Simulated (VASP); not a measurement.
A run of VASP 6.6.1:

Contents of INCAR:

```
PREC = Accurate
ENCUT = 600
EDIFF = 1E-6
ISMEAR = -1
SIGMA = 0.05
LREAL = F
LASPH = T
NELM = 80
ALGO = Normal
ISIF = 3
LWAVE = F
LCHARG = F
GGA = PE
IBRION = 2
NSW = 40
EDIFFG = -0.01
PSTRESS = 300
```

File KPOINTS:

```
Automatic mesh
0
Gamma
  11 11 11
```

File POSCAR:

```
TiH
1.0
    0.0000000000      2.0896972200      2.0896972200
    2.0896972200      0.0000000000      2.0896972200
    2.0896972200      2.0896972200      0.0000000000
Ti H
1 1
Direct
    0.0000000000      0.0000000000      0.0000000000
    0.5000000000      0.5000000000      0.5000000000
```

Potentials or basis: VASP PAW PBE potentials, release 64 (Ti_sv, H).

Launch:

```console
$ cat potpaw_PBE.64/Ti_sv/POTCAR potpaw_PBE.64/H/POTCAR > POTCAR
$ mpirun -np 1 vasp_std > vasp.out
```

Hardware: 1 thread of Intel(R) Xeon(R) Platinum 8175M CPU @ 2.50GHz (Skylake/Cascade Lake) (shared host).

Task: How long does it take, and how much memory?

Result: Run time: 46 s on 1 thread of Intel(R) Xeon(R) Platinum 8175M CPU @ 2.50GHz (Skylake/Cascade Lake), with other jobs on the host, peak memory 0.16 GiB. Counts: scf iterations 41, k points 56, ion steps 4.
